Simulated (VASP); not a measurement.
Here is a VASP 6.6.1 calculation.

Contents of INCAR:

```
SYSTEM = NbTe2
PREC = Accurate ; ENCUT = 600
EDIFF = 1E-6 ; ISMEAR = -1
SIGMA = 0.05 ; LREAL = .FALSE.
LASPH = .TRUE. ; NELM = 60
ALGO = Fast ; ISIF = 3
LWAVE = .FALSE. ; LCHARG = .FALSE.
IBRION = 2 ; NSW = 40
EDIFFG = -0.02
```

Contents of KPOINTS:

```
Automatic mesh
0
G
  8 8 4
  0 0 0
```

The input POSCAR:

```
NbTe2
1.0
    3.7204640793      0.0000000000      0.0000000000
   -1.8602320396      3.2220164065      0.0000000000
    0.0000000000      0.0000000000      7.1482664684
Te Nb
2 1
Direct
    0.3333333333      0.6666666667      0.2543677700
    0.6666666667      0.3333333333      0.7456322300
    0.0000000000      0.0000000000      0.0000000000
```

Potentials or basis: VASP PAW LDA potentials, release 64 (Te, Nb_sv).

Run with:

```sh
$ cat potpaw_LDA.64/Te/POTCAR potpaw_LDA.64/Nb_sv/POTCAR > POTCAR
$ mpirun -np 1 vasp_std > vasp.out
```

(1) Predict the relaxed volume.

(2) Estimate the relaxed cell.

(3) Predict the space group after relaxing (to 0.05 Å).

## Answers

(1) 24.79 Å³/atom.

(2) a = 3.605 Å, b = 3.605 Å, c = 6.607 Å, α = 90.00°, β = 90.00°, γ = 120.00°.

(3) P-3m1 (No. 164).

Timing: the LDA cell relaxation behind this (3 atoms in its input) took 12 min of wall time on one MPI rank of Intel Xeon 6975P-C (Granite Rapids). The host was shared with other jobs, which can slow a run.
